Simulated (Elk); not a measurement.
K2S in Elk: the effect of functional

K2S:

```
CELL_PARAMETERS angstrom
0.00000 3.70694 3.70694
3.70694 0.00000 3.70694
3.70694 3.70694 0.00000
ATOMIC_POSITIONS crystal
K 0.25000 0.25000 0.25000
K 0.75000 0.75000 0.75000
S 0.00000 0.00000 0.00000
```

The cell is a database's computed one.

Alike in all runs:

* Program: Elk 11.2.3 (patched build)
* Task: band structure
* Potentials or basis: APW+lo
* rgkmax: 8
* k mesh: 6 × 6 × 6
* Occupations: fermi-dirac, width 0.05 eV
* Spin: no spin polarisation

Question: One run gave: gap on the mesh 2.10 eV. Which functional did it use?
A. PBEsol
B. TB-mBJ
C. LDA

Answer: C.

| functional | gap on the mesh (eV) |
| --- | --- |
| PBEsol | 2.27 |
| LDA | 2.10 |
| TB-mBJ | 4.93 |

Caveats: this is a model potential without an energy functional, so only levels have meaning (some runs).

Timing: 3 timed runs behind this (inputs of 3 atoms) needed 11 to 32 s of wall time each, on 4 threads of Intel Xeon 6975P-C (Granite Rapids). The hosts were shared with other jobs, which can slow a run.
